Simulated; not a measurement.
## SrTl under pressure: fit and missing row

SrTl, Pm-3m, a = 4.021 Å. The structure is a COD entry; whether it is the stable form wasn't checked. The program: PBEsol, PAW, 420 eV, Γ-centred 10×10×10 mesh on 2 atoms, Gaussian smearing 0.10 eV; no spin polarisation. Cell and atoms are relaxed at each pressure, and no other structure is tried, so the rows at high pressure may lie past a change of phase.

```tsv
V (Å³/atom)	P (GPa)
?	40.07
23.687	20.00
26.426	10.00
28.727	5.00
30.674	2.01
32.517	0.00
35.142	-1.94
```

Take V0 = 32.517 Å³/atom, fit the third-order Birch–Murnaghan form to the other rows, and predict the missing volume.

With the Eulerian strain f = ½[(V0/V)^(2/3) − 1] and y = P/[3f(1 + 2f)^(5/2)], the form is the line y = B0 + 1.5 B0 (B0′ − 4) f. Rows (f, y): 0.11759, 33.4; 0.07415, 31.8; 0.04306, 31.5; 0.01983, 30.7; -0.02522, 29.2. Means f = 0.04588, y = 31.320; Σ(Δf)² = 0.01168, ΣΔfΔy = 0.3291; the slope is their ratio. y = 30.03 + 28.17 f GPa, so B0 = 30.0 GPa and B0′ = 4 + 2 × (28.17)/(3 × 30.03) = 4.63. P = 40.07 GPa is met at f = 0.17800 (y = 35.04), so V = V0 (1 + 2f)^(−3/2) = 20.593 Å³/atom. The run gave 20.602 Å³/atom, so the fit is 0.009 Å³/atom too low, within the rms miss on the fitted rows (0.020 Å³/atom). The form still works here, 91 % of the fitted range beyond its end.

The mesh isn't the same in all rows (10×10×10, 12×12×12). Spin–orbit coupling is left out, which can shift energies with elements as heavy as these.

Cost: 7 of the runs behind this (inputs of 2 atoms) needed 12 to 21 s of wall time each (median 16 s), on one thread of Arm Neoverse V1. Of these: PBEsol cell relaxation, 16 s. Launch command of the longest: `dft run input.yaml --threads 1 --pin off --max-ram 2560MiB --backend cpu --events-out ev --progress --plain --runs-dir out`. The hosts were shared with other jobs. The program was a development build.
